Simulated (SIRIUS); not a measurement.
YSb: equation of state with LDA

YSb:

```xyz
2
Lattice="0.0000 3.0950 3.0950 3.0950 0.0000 3.0950 3.0950 3.0950 0.0000" Properties=species:S:1:pos:R:3 pbc="T T T"
Sb    0.0000    0.0000    0.0000
Y     3.0950    3.0950    3.0950
```

| Item | Value |
| --- | --- |
| Program | SIRIUS 7.12.0 |
| Task | equation of state |
| Functional | LDA |
| Potentials or basis | all-electron FP-LAPW |
| Cutoff | 163 eV |
| Basis | apw+lo standard |
| k mesh | 8 × 8 × 8 |
| Occupations | fermi-dirac, width 0.05 eV |
| Spin | no spin polarisation |

| Item | Value |
| --- | --- |
| Equilibrium volume | 27.85 Å³/atom (rough: see the caveat) |
| Bulk modulus | 72 GPa (rough) |

Energy against volume, from the lowest point:
```tsv
volume (Å³/atom)	energy (meV/atom)
27.868	0.00
28.461	2.96
29.054	10.81
29.647	23.24
30.240	39.72
30.833	59.43
31.426	82.52
```

All runs of the series together: 4.8 min on 1 thread of Intel(R) Xeon(R) 6975P-C (Granite Rapids) (shared host).

Caveat: the minimum lies near or beyond the end of the volumes run. Spin-orbit coupling is left out, which matters for the levels of Sb.
